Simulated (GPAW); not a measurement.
Crystal: NiH2O2.

```xyz
5
Lattice="3.1268 0.0000 0.0000 -1.5634 2.7079 0.0000 0.0000 0.0000 4.6060" Properties=species:S:1:pos:R:3 pbc="T T T"
Ni    0.0000    0.0000    0.0000
O     1.5634    0.9026    3.6143
O     0.0000    1.8053    0.9917
H     1.5634    0.9026    2.5163
H     0.0000    1.8053    2.0897
```

Base run:

- Program: GPAW 26.7.0
- Functional: LDA
- Potentials or basis: the program's PAW data sets (release 1.2.1) made for this functional
- Cutoff: 800 eV
- Basis: pw
- k mesh: 7 × 7 × 4
- Occupations: fermi-dirac, width 0.05 eV
- Spin: collinear spin, ferromagnetic start
- Starting moments: [1.0, 0.0, 0.0, 0.0, 0.0] μB

Its results: band gap on the k mesh 0.45 eV, indirect (least direct gap 0.83 eV); pressure -16.6 GPa; net moment 2.00 μB per cell; site moments Ni +1.57; O +0.14; H +0.00 μB; largest force 3.220 eV/Å.

**Question.** The run is repeated on the same cell with these changes: functional from LDA to PBEsol; potentials or basis from the program's PAW data sets (release 1.2.1) made for this functional to PAW data sets generated in the run's folder for this functional. What comes out?

**Answer.** Band gap on the k mesh 0.76 eV, indirect (least direct gap 1.11 eV); pressure -11.1 GPa; net moment 2.00 μB per cell; site moments Ni +1.60; O +0.14; H +0.00 μB; largest force 3.471 eV/Å.

Caveats: the stock nickel data set gives pressures a few GPa off other programs; a cell with one magnetic atom can't hold antiferromagnetic order, which such compounds often take; forces of over 1 eV/Å show positions far from the minimum, so gaps and moduli don't describe the material at rest.

A k mesh can miss the band edges.

Wall time of the runs with 5 atoms in the input: LDA band structure, 3.7 min; PBEsol band structure, 3.7 min. They ran on one thread of Arm Neoverse V1. This isn't a like-for-like benchmark. The hosts were shared with other jobs.
